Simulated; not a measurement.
An input:

```yaml
crystal:
  lattice:
    - [-1.75465, 1.75465, 1.75465]
    - [1.75465, -1.75465, 1.75465]
    - [1.75465, 1.75465, -1.75465]
  atoms:
    - { symbol: Li, position: [0.0, 0.0, 0.0] }
hamiltonian:
  xc: pbe
  pseudopotentials:
    kind: paw
    paw:
      Li: "pseudopotentials/Li.paw"
basis:
  ecutwfc: 420
  fft_grid_basis: typed
kpoints:
  mp_grid: { grid: [13, 13, 13], shift: [0, 0, 0] }
magnetization:
  spin_polarized: false
scf:
  occupations: { method: fermi_dirac, width: 0.1 }
relax:
  max_steps: 60
  f_tol: 0.01
  cell: {}
```

Terminal output

```
Engine: dft, x86_64-unknown-linux-gnu
Pseudopotentials: kind: paw
Pseudopotential: Li, paw, valence charge 3, recommended cutoff 420 eV (normal) 
Functional definition: PBE
  parameter kappa = 0.804
  parameter beta = 0.06672455060314922
  exchange = pbe_x(kappa = kappa, mu = beta*pi^2/3)
  correlation = pbe_c(beta = beta)
Crystal: 1 atoms, lattice volume = 21.609 Å³
Basis set: ecut = 420 eV, 429 PW (Γ), exchange–correlation on 48×48×48 points (8 copies of the dense FFT grid, shifted against one another)
Bands: 6, of which v1, the nominal top of the filled ones, is band 2 counted from 1 (1 counted from 0)
Symmetry: 48 space group operations
Space group: Im-3m (ITA 229), of the structure as read, at distance tolerance 2.8e-5 Å
k-points: 84 of 2197
Non-local potential: Li, projectors of the file, l = 0: 3, l = 1: 2, l = 2: 1
PAW form: soft (Blöchl's): semilocal exchange-correlation on the pseudo side does not see the compensation charge
PAW one-centre angular grid: Li, 110 points (default); XC on 64 Gauss nodes
Initial density: superposition of atomic densities (neutral atoms: chi_scale 0, normalization atom), corrected by the library's trained network
Initial wavefunctions: pseudopotential atomic-orbital guess
Functional: x = pbe(κ = 0.804, μ = 0.2195149727645171), c = pbe(β = 0.06672455060314922)
SCF iter   1: F=—  HF=-204.691489 eV  |F-HF|=—  |Δ(HF+E_count)|=         —  Δρ=1.82e-4  dr2=5.45e-6  ethr=1.77e-3  ⟨swp⟩=4.1  Hψ=3926  notcnv=0
SCF iter   2: F=—  HF=-204.691490 eV  |F-HF|=—  |Δ(HF+E_count)|=   4.79e-7  Δρ=9.60e-5  dr2=1.47e-6  ethr=1.82e-7  ⟨swp⟩=2.4  Hψ=1309  notcnv=0
iter 3 did not close the SCF: its close was put off for the readings that it lacked (scf_convergence_deferred on its scf_iter line)
SCF iter   3: F=-204.691492 eV  HF=-204.691492 eV  |F-HF|=5.22e-10  |Δ(HF+E_count)|=   1.87e-6  Δρ=3.22e-6  dr2=1.86e-9  ethr=4.91e-8  ⟨swp⟩=1.6  Hψ=552  notcnv=0
iter 4 did not close the SCF: its close was put off for the readings that it lacked (scf_convergence_deferred on its scf_iter line)
SCF iter   4: F=-204.691492 eV  HF=-204.691492 eV  |F-HF|=1.91e-10  |Δ(HF+E_count)|=   1.07e-9  Δρ=8.51e-7  dr2=8.05e-11  ethr=6.20e-11  ⟨swp⟩=2.1  Hψ=619  notcnv=0
iter 5 did not close the SCF: its close was put off for the readings that it lacked (scf_convergence_deferred on its scf_iter line)
SCF iter   5: F=-204.691492 eV  HF=-204.691492 eV  |F-HF|=3.69e-13  |Δ(HF+E_count)|=  2.03e-10  Δρ=9.46e-8  dr2=1.49e-12  ethr=2.68e-12  ⟨swp⟩=1.6  Hψ=551  notcnv=0
SCF iter   6: F=-204.691492 eV  HF=-204.691492 eV  |F-HF|=2.84e-14  |Δ(HF+E_count)|=  2.56e-13  Δρ=8.45e-9  dr2=9.43e-15  ethr=1.00e-12  ⟨swp⟩=1.0  Hψ=1252  notcnv=0
SCF 1 converged in 6 iterations: F = -204.691492 eV  dr2 = 9.43e-15
relax step   1: F+E_penalty+E_count = -204.69149151 eV  Δ(F+E_penalty+E_count) = +0.000e0 eV  max|allowed force component| = 0.000e0 eV/Å  Δτ_max = 0.0000 Å  P = -0.805 GPa  Ω = 21.609 Å³  (6 SCF iters, dr2 threshold 1.00e-7 eV, accepted)
Crystal: 1 atoms, lattice volume = 21.023 Å³
Basis set: ecut = 420 eV, 381 PW (Γ), exchange–correlation on 48×48×48 points (8 copies of the dense FFT grid, shifted against one another)
Initial density: handed on by an earlier stage of this run
Initial wavefunctions: those handed on with the density
iter 1 solved again at ethr=1.52e-7 eV; its pass at ethr=3.10e-3 eV (dr2=4.55e-6 eV) is discarded
SCF iter   1: F=—  HF=-204.693879 eV  |F-HF|=—  |Δ(HF+E_count)|=         —  Δρ=1.33e-4  dr2=4.34e-6  ethr=1.52e-7  ⟨swp⟩=2.0  Hψ=5313  notcnv=0
SCF iter   2: F=—  HF=-204.693871 eV  |F-HF|=—  |Δ(HF+E_count)|=   8.01e-6  Δρ=6.73e-5  dr2=1.10e-6  ethr=1.45e-7  ⟨swp⟩=1.6  Hψ=554  notcnv=0
SCF iter   3: F=-204.693868 eV  HF=-204.693868 eV  |F-HF|=2.56e-11  |Δ(HF+E_count)|=   2.86e-6  Δρ=2.82e-6  dr2=5.39e-10  ethr=3.33e-9  ⟨swp⟩=1.9  Hψ=1484  notcnv=0
SCF 2 converged in 3 iterations: F = -204.693868 eV  dr2 = 5.39e-10
relax step   2: F+E_penalty+E_count = -204.69386769 eV  Δ(F+E_penalty+E_count) = -2.376e-3 eV  max|allowed force component| = 0.000e0 eV/Å  Δτ_max = 0.0000 Å  P = -0.486 GPa  Ω = 21.023 Å³  energy of the carried Pulay correction = +3.793e-6 eV  (3 SCF iters, dr2 threshold 1.00e-7 eV, accepted)
Crystal: 1 atoms, lattice volume = 20.191 Å³
iter 1 solved again at ethr=3.64e-7 eV; its pass at ethr=3.10e-3 eV (dr2=1.09e-5 eV) is discarded
SCF iter   1: F=—  HF=-204.695093 eV  |F-HF|=—  |Δ(HF+E_count)|=         —  Δρ=2.15e-4  dr2=1.09e-5  ethr=3.64e-7  ⟨swp⟩=1.8  Hψ=5379  notcnv=0
SCF iter   2: F=—  HF=-204.695072 eV  |F-HF|=—  |Δ(HF+E_count)|=   2.06e-5  Δρ=1.10e-4  dr2=2.76e-6  ethr=3.63e-7  ⟨swp⟩=1.3  Hψ=532  notcnv=0
SCF iter   3: F=-204.695066 eV  HF=-204.695066 eV  |F-HF|=3.55e-10  |Δ(HF+E_count)|=   6.37e-6  Δρ=4.39e-6  dr2=1.26e-9  ethr=3.33e-9  ⟨swp⟩=2.0  Hψ=1512  notcnv=0
SCF 3 converged in 3 iterations: F = -204.695066 eV  dr2 = 1.26e-9
relax step   3: F+E_penalty+E_count = -204.69506596 eV  Δ(F+E_penalty+E_count) = -1.198e-3 eV  max|allowed force component| = 0.000e0 eV/Å  Δτ_max = 0.0000 Å  P = +0.042 GPa  Ω = 20.191 Å³  energy of the carried Pulay correction = +9.361e-6 eV  (3 SCF iters, dr2 threshold 1.00e-7 eV, accepted)
Basis set: ecut = 420 eV, 381 PW (Γ), exchange–correlation on 40×40×40 points (8 copies of the dense FFT grid, shifted against one another)
Initial wavefunctions: pseudopotential atomic-orbital guess (no wavefunctions were taken with the density)
iter 1 solved again at ethr=1.42e-10 eV; its pass at ethr=3.10e-3 eV (dr2=4.27e-9 eV) is discarded
SCF iter   1: F=—  HF=-204.695058 eV  |F-HF|=—  |Δ(HF+E_count)|=         —  Δρ=6.13e-6  dr2=1.08e-9  ethr=1.42e-10  ⟨swp⟩=3.2  Hψ=5610  notcnv=0
SCF iter   2: F=—  HF=-204.695053 eV  |F-HF|=—  |Δ(HF+E_count)|=   5.34e-6  Δρ=2.71e-6  dr2=1.80e-10  ethr=3.61e-11  ⟨swp⟩=2.0  Hψ=648  notcnv=0
SCF iter   3: F=-204.695053 eV  HF=-204.695053 eV  |F-HF|=1.35e-10  |Δ(HF+E_count)|=   2.55e-9  Δρ=5.95e-7  dr2=8.20e-12  ethr=1.00e-12  ⟨swp⟩=2.2  Hψ=1548  notcnv=0
SCF 4 converged in 3 iterations: F = -204.695053 eV  dr2 = 8.20e-12
relax step   4: F+E_penalty+E_count = -204.69505260 eV  Δ(F+E_penalty+E_count) = +1.335e-5 eV  max|allowed force component| = 0.000e0 eV/Å  Δτ_max = 0.0000 Å  P = +0.043 GPa  Ω = 20.191 Å³  stress off target by 4.28e-2 GPa  SCF on the basis re-selected at this cell (its energy is not comparable with the rows above)  (3 SCF iters)
basis re-selected at this cell: Δ(F+E_penalty+E_count) = +1.335e-5 eV, ΔP = +0.001 GPa vs the last step (what re-selecting the basis moved, of the pressure what is left beyond the Pulay correction that the steps carried, after the strain that the cell walked since its last selection, with what the two solves' SCF thresholds leave and, on support functions, any second-order correction that the steps lacked; it is no measure of the basis error at this ecutwfc). The dense FFT grid was sized anew with the basis: this SCF ran on 20×20×20 points, the steps before it on 24×24×24, so part of this shift can come from that change (see relax.cell in the input reference). This SCF's stress stands 4.28e-2 GPa from its target on what of the cell is left free (relax.cell.stress_tol is 5.00e-2 GPa) and its largest allowed force component is 0.00e0 eV/Å (relax.f_tol is 1.00e-2 eV/Å): within both
SCF converged after 3 iterations
Free energy (F): -204.695053 eV
Harris-Foulkes:  -204.695053 eV  (|F-HF|=1.35e-10)
Internal energy: -204.679829 eV  (E = F + TS)
E sigma→0 (E₀):  -204.687441 eV
Entropy (-TS):   -0.015224 eV (-15.224 meV/atom)
Fermi energy:    1.067755 eV
--- Per-component energies (eV) ---
  E_band       = -91.259326
  E_kinetic    = 21.222844
  E_local      = -132.043247  (includes V_loc(G=0)·N_el)
  E_nonlocal   = -33.243187
  E_hartree    = 39.204260
  E_xc         = -10.074027
  E_vxc        = -12.968115  (∫ρ·V_xc dr)
  E_paw        = -21.011942  (= ΣΔE_a)
  E_vpaw       = -12.636138  (= ΣTr[D̂ρ^β])
  E_aug_tail   = 0.000006  (compensation charges beyond the density's cutoff)
  E_ewald      = -68.734536
  E_smearing   = -0.015224  (= −TS)
  E_closure    = 0.000000  (closes the sum)
  Σ components = -204.695053   (vs F -204.695053, Δ=0.00e0)
--- Forces (eV/Å), atoms counted from 1 ---
  atom   1  Li     0.00000000    -0.00000000     0.00000000
  max |Σ_I F_I| component: 1.19e-31 eV/Å
--- Stress (GPa, compression-positive) ---
        0.042771       0.000000       0.000000
        0.000000       0.042771      -0.000000
        0.000000       0.000000       0.042771
  P = ⅓ Tr σ = 0.0428 GPa (0.428 kbar)
--- Relaxed structure (3 steps of the walk, 3 accepted, 1 SCFs on fresh bases) ---
  F+E_penalty+E_count = -204.69505260 eV   max|allowed force component| = 0.000e0 eV/Å   (the final SCF, on the basis selected at the relaxed cell)
  cell:  # Å, volume = 20.1915 Å³
    - [-1.715415088005338, 1.715415088005338, 1.715415088005338]
    - [1.715415088005338, -1.715415088005338, 1.715415088005338]
    - [1.715415088005338, 1.715415088005338, -1.715415088005338]
  atoms:
    - { symbol: Li, position: [0.0, 0.0, 0.0] }
```

The PBE relaxation behind this took 4.4 s (wall time) on one thread (processor not recorded). The program was a development build.
